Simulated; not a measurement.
The system is Li2CO3.

```
O C Li
1.0
     4.65345    0.00000    0.00000
    -2.32672    4.03000    0.00000
     0.00000    0.00000    5.38293
O C Li
6 2 4
Direct
  0.71991 0.00000 0.75000
  0.28009 0.00000 0.25000
  0.28009 0.28009 0.75000
  0.71991 0.71991 0.25000
  0.00000 0.71991 0.75000
  0.00000 0.28009 0.25000
  0.00000 0.00000 0.25000
  0.00000 0.00000 0.75000
  0.33333 0.66667 0.00000
  0.66667 0.33333 0.00000
  0.33333 0.66667 0.50000
  0.66667 0.33333 0.50000
```

The cell comes from a database or a generator and needn't be the stable form of this composition.

- Program: an electronic-structure code
- Task: single point
- Functional: PBE
- Potentials or basis: built-in PAW
- Cutoff: 420 eV (not typed: the program's choice for these potentials)
- k mesh: 7 × 7 × 5
- Occupations: fermi-dirac, width 0.05 eV
- Spin: no spin polarisation

On this cell: pressure -1.0 GPa; largest force 0.190 eV/Å; band gap on the k mesh 3.84 eV, indirect (least direct gap 4.31 eV).

The same run follows on a disturbed copy (atoms moved at random, drawn with an rms of 0.05 Å):

```
O C Li
1.0
     4.65345    0.00000    0.00000
    -2.32672    4.03000    0.00000
     0.00000    0.00000    5.38293
O C Li
6 2 4
Direct
  0.71086 0.00502 0.75256
  0.28466 0.99863 0.25445
  0.27689 0.28319 0.75655
  0.70896 0.71214 0.25226
  0.99378 0.71308 0.74934
  0.00935 0.28324 0.24235
  0.99808 0.99700 0.25473
  0.99909 0.00705 0.74806
  0.32553 0.65812 0.99779
  0.65755 0.33143 0.00803
  0.33470 0.66997 0.49149
  0.66779 0.33410 0.50264
```

Problem. What changes?

Solution. The energy moves by +17.2 meV/atom; pressure -5.3 GPa; largest force 2.245 eV/Å; band gap on the k mesh 3.58 eV, indirect (least direct gap 4.03 eV).

Forces in eV/Å, atoms in the order of the input:
```
O    1.747 -0.083 -0.305
O   -1.446 -0.419  0.161
O   -0.122 -0.381 -0.319
O    1.117  1.619  0.192
O   -1.052  1.979 -0.141
O   -0.105 -0.985  0.436
C    0.376 -0.255 -0.748
C   -0.529 -1.695  0.705
Li  -0.029  0.130 -0.098
Li   0.087 -0.003 -0.110
Li  -0.030  0.050  0.121
Li  -0.015  0.043  0.107
```

Stress tensor (GPa, compression positive):
```
-8.09  0.00 -0.13
 0.00 -8.16  0.07
-0.13  0.07  0.45
```

Caveats: odd divisions of the mesh miss points on the zone boundary, where band edges often lie, so the gap on the mesh can be too wide.

A k mesh can miss the band edges.

Cost: of two timed runs behind this (PBE single point; inputs of 12 atoms), the shorter needed 3.6 s of wall time and the longer 21 s, on 4 threads of Arm Neoverse N1. Launch command: `dft run input.yaml --threads 4 --pin off --max-ram 10240MiB --backend cpu --events-out ev --progress --plain --runs-dir out`. The hosts were shared with other jobs. The program was a development build.
